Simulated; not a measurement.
# Zr$_{2}$Cu: what symmetry allows forces and stress to be

```
Zr Cu
1.0
    -1.65034    1.65034    5.81487
     1.65034   -1.65034    5.81487
     1.65034    1.65034   -5.81487
Zr Cu
2 1
Direct
  0.36738 0.36738 0.00000
  0.63262 0.63262 0.00000
  0.00000 0.00000 0.00000
```

The calculation used an electronic-structure code, DFT PBEsol, scalar-relativistic, plane waves, PAW.

Plane waves to 420 eV, a k mesh through Γ of 18×18×18 on the computed 3-atom cell and Gaussian smearing (0.10 eV); no spin polarisation.

This distorted cell has space group I4/mmm, with 16 operations.

Task: Without a calculation: in which directions can each atom feel a force?

Result: A force must be left unchanged by every operation that keeps its atom in place, so it lies in the space that those operations leave fixed. Atoms that the group maps onto each other feel forces of one size.
```tsv
atom	site symmetry	operations at the site	equivalent to atom	allowed force (Cartesian)
Zr1	4mm	8	1	along (0.00, 0.00, 1.00)
Zr2	4mm	8	1	along (0.00, 0.00, 1.00)
Cu3	4/mmm	16	3	none
```

That leaves 1 independent force component of 9. A relaxation in this cell that keeps the symmetry moves the atoms in these directions alone.

Task: And the stress tensor?

Result: It must be invariant under the point group, which leaves 2 independent components: yz, xz, xy vanish; xx = yy.

Task: Do the computed values obey this?

Result: Yes. Forces (eV/Å):
```
Zr1  0.000  0.000 -1.719
Zr2  0.000  0.000  1.719
Cu3  0.000  0.000  0.000
```

Stress (GPa, compression positive, xx yy zz yz xz xy): -8.06 -8.06 -8.67 0.00 0.00 0.00. The program imposes the same operations on density, forces and stress, so this confirms the analysis and is no independent test of the calculation.

Timing: the PBEsol single point behind this (3 atoms in its input) took 30 s of wall time on one thread (processor not recorded). Launch command: `dft run input.yaml --threads 1 --pin off --max-ram 1331MiB --backend cpu --events-out ev --progress --plain --runs-dir out`. The program was a development build.
